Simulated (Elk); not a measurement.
# HoPd: levels along high-symmetry lines

```yaml
crystal:
  lattice:
    - [3.46900, 0.00000, 0.00000]
    - [0.00000, 3.46900, 0.00000]
    - [0.00000, 0.00000, 3.46900]
  atoms:
    - { symbol: Ho, position: [0.00000, 0.00000, 0.00000] }
    - { symbol: Pd, position: [0.50000, 0.50000, 0.50000] }
```

Atom numbers follow the list: Ho1, Pd2.

The cell comes from COD entry 1538954, which wasn't checked; take it as a given geometry.

Semilocal functionals without a Hubbard term describe localised f shells poorly; where the shell is localised, the real material differs.

Runs of this kind can end on a higher state of the open shell or of the magnetic order, so this needn't be the ground state of the method.

No spin–orbit coupling, which matters for the heavy atoms here.

Computed with Elk 11.2.3 with local patches, DFT, PBE, all-electron APW+lo, Dirac cores, scalar-relativistic bands.

Settings: a Γ-centred 10×10×10 k mesh, Fermi–Dirac smearing of 0.0544 eV, R·Kmax = 8 on the mean sphere radius, lmax = 10, spin-polarised from start moments Ho1 up, ending with a cell moment of 3.51 μB; no run of a second program bears this one out, and levels, gaps and moments can depend on Elk's basis and start.

Points in fractions of the reciprocal vectors of this cell: Γ (0, 0, 0), X (0, 0.5, 0), M (0.5, 0.5, 0), R (0.5, 0.5, 0.5). The path runs Γ–X–M–Γ–R–X–R–M. Energies are in eV from the Fermi level; (×n) counts levels within 4 meV of each other, which need not be degenerate by symmetry.

Metal or insulator at this level of theory?

No gap opens: metallic or semimetallic.

Tabulate bands 19 to 24 of the spin-up channel, counted from the lowest band of the run, along the path.


```tsv
k (1/Å)	point	band 19	band 20	band 21	band 22	band 23	band 24
0.00	Γ	-2.08	-2.01	-1.91	1.97	1.98	6.37
0.15		-2.10	-1.99	-1.88	1.92	2.00	5.67
0.30		-2.11	-1.95	-1.83	1.72	1.96	4.69
0.45		-2.06	-1.90	-1.76	1.45	1.61	3.83
0.60		-2.00	-1.85	-1.68	0.83	1.15	3.18
0.75		-1.96	-1.81	-1.63	-0.08	0.92	2.77
0.91	X	-1.94	-1.79	-1.61	-0.55	0.83	2.63
1.06		-1.96	-1.80	-1.66	-0.61	1.00	2.65
1.21		-1.89	-1.76	-1.56	-0.74	1.44	2.64
1.36		-1.92	-1.85	-0.86	-0.76	2.02	2.50
1.51		-1.96	-1.90	-0.89	0.17	2.19	2.53
1.66		-1.98	-1.93	-0.79	1.08	1.80	2.66
1.81	M	-1.99	-1.95	-0.70	1.60	1.61	2.49
1.96		-1.97	-1.94	-0.83	1.23	1.66	2.69
2.11		-1.97	-1.91	-1.25	0.83	1.78	2.75
2.26		-1.98	-1.84	-1.80	0.84	1.89	2.56
2.41		-2.01	-1.97	-1.76	1.19	1.96	2.42
2.56		-2.02	-1.98	-1.74	1.59	1.99	2.73
2.72		-2.04	-1.99	-1.80	1.77	1.99	3.70
2.87		-2.06	-1.99	-1.87	1.89	1.99	4.96
3.02		-2.12	-1.99	-1.90	1.96	1.99	6.13
3.09	Γ	-2.08	-2.01	-1.91	1.97	1.98	6.37
3.17		-2.10	-2.02	-1.90	1.97	1.98	6.08
3.32		-2.09	-2.00	-1.85	1.94	1.95	4.84
3.47		-2.08	-2.01	-1.77	1.92	1.93	3.71
3.61		-2.08	-2.02	-1.73	1.95	1.96	3.02
3.76		-2.09	-2.03	-1.78	1.94	1.95	2.92
3.91		-2.10	-2.02	-1.86	1.65	1.66	3.37
4.06		-2.09	-2.01	-1.90	1.07	1.08	4.17
4.21		-2.06	-2.02	-1.68	0.42	0.43	5.08
4.36		-2.07	-2.02	-1.29	-0.20	-0.19	5.39
4.51		-2.07	-2.01	-1.03	-0.71	-0.70	4.62
4.66	R	-1.97	-1.97	-0.94	-0.94	-0.94	4.29
4.81		-2.04	-2.00	-0.96	-0.81	-0.66	4.63
4.96		-2.05	-2.00	-0.98	-0.53	-0.11	5.52
5.11		-2.04	-1.98	-0.97	-0.31	0.52	4.51
5.26		-2.01	-1.94	-0.93	-0.38	1.13	3.48
5.41		-1.98	-1.88	-0.86	-0.79	1.69	2.56
5.56		-1.93	-1.81	-1.36	-0.77	1.79	2.15
5.72		-1.87	-1.86	-1.69	-0.67	1.20	2.46
5.87		-1.93	-1.82	-1.62	-0.57	0.87	2.61
5.94	X	-1.94	-1.79	-1.61	-0.55	0.83	2.63
7.22	R	-1.97	-1.97	-0.94	-0.94	-0.94	4.29
7.36		-2.01	-1.97	-0.83	-0.83	-0.81	4.58
7.50		-2.01	-1.97	-0.70	-0.50	-0.49	5.30
7.64		-2.00	-1.98	-0.65	-0.01	0.00	4.18
7.78		-1.99	-1.98	-0.65	0.57	0.58	3.35
7.92		-1.99	-1.96	-0.68	1.15	1.15	2.80
8.06		-1.99	-1.95	-0.70	1.55	1.55	2.53
8.13	M	-1.99	-1.95	-0.70	1.60	1.61	2.49
```

The Elk run behind this (2 atoms in its input) needed 4.7 min (wall time) on one thread of Arm Neoverse V1. Command: `OMP_NUM_THREADS=1 elk`. The host was shared with other jobs.
